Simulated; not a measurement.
A run of the program is set up as follows.

input.yaml

```yaml
crystal:
  lattice:
    - [0.0, 2.8084536552, 2.8084536552]
    - [2.8084536552, 0.0, 2.8084536552]
    - [2.8084536552, 2.8084536552, 0.0]
  atoms:
    - { symbol: Se, position: [0.5, 0.5, 0.5] }
    - { symbol: Ge, position: [0.0, 0.0, 0.0] }
hamiltonian:
  xc: rpbe
  pseudopotentials: { kind: paw }
kpoints:
  mp_grid: { grid: [8, 8, 8] }
scf:
  occupations: { method: fermi_dirac, width: 0.05 }
output:
  forces: true
  stress: true
  eigenvalues: true
relax:
  f_tol: 0.01
  max_steps: 40
  cell: { stress_tol: 0.05 }
```

Potentials or basis: built-in PAW.

The run is started by

```bash
$ dft run input.yaml --threads 2 --pin off --max-ram 5632MiB --backend cpu --events-out ev --progress --plain --runs-dir out
```

Problem. Predict the space group after relaxing (to 0.05 Å).

Solution. Fm-3m (No. 225).

Problem. Estimate the relaxed volume.

Solution. 23.41 Å³/atom.

Final structure:
```xyz
2
Lattice="0.0000 2.8608 2.8608 2.8608 0.0000 2.8608 2.8608 2.8608 0.0000" Properties=species:S:1:pos:R:3 pbc="T T T"
Se    2.8608    2.8608    2.8608
Ge    0.0000    0.0000    0.0000
```

Caveat: the PAW data sets come from PBE, with cores solved anew for the run's functional, which leaves a small shift of forces and pressure.

Run time: the RPBE cell relaxation behind this (2 atoms in its input) took 2.5 s of wall time on 2 threads of Intel Xeon 6975P-C (Granite Rapids), with a peak memory of 0.41 GiB. The host was shared, and the program was a development build.
